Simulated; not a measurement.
## Notes on YMgGa

```
Y Ga Mg
1.0
     3.66002    6.33933    0.00000
    -3.66002    6.33934    0.00000
     0.00000    0.00000    4.45160
Y Ga Mg
3 3 3
Cartesian
  0.5349 6.3393 2.2258
  1.5625 2.7064 2.2258
  -2.0975 3.6329 2.2258
  -0.0004 4.2264 0.0000
  0.0004 8.4522 0.0000
  0.0000 0.0000 2.2258
  -1.8717 6.3393 0.0000
  2.7659 4.7906 0.0000
  -0.8941 1.5487 0.0000
```

Level: PBE, no spin polarisation; 420 eV; 6×6×8 Γ-centred mesh; fermi-dirac occupations (width 0.1 eV); the program, fixed geometry.

(1) Is it stable against the elements?

(2) Which atom feels the largest force, and which way?

(3) Metal or insulator?

(4) Describe some of the short contacts.

Origin: a database entry at a rescaled volume.

## Answers

(1) -0.52 eV an atom against the elements' usual phases (free molecules for gases, crystals otherwise, with no correction for O₂ or N₂), so it is bound against them; other compounds may still compete. Relaxing would lower it.

(2) The largest is on Y1 (and as large on other atoms): 0.06 eV/Å, components (0.06, 0.00, 0.00). It makes 100° with the line to a nearest neighbour, Ga5 at 3.12 Å.

(3) It is a metal, with about 1.5 states/eV a cell as the mean within 0.25 eV of the Fermi level, mostly Y d (58 %) and Ga p (31 %).

(4) Ga–Mg at 2.82 Å: least valence density 0.16 e/Å³ and ELF 0.16 there. Mg–Mg at 3.10 Å: least valence density 0.10 e/Å³ and ELF 0.36 there. Y–Ga at 3.12 Å: least valence density 0.16 e/Å³ and ELF 0.21 there. Both are smooth PAW fields, read partly inside the augmentation spheres.

Run time: the run behind this (9 atoms in its input) needed 96 s (wall time) on one thread (processor not recorded). The program was a development build.
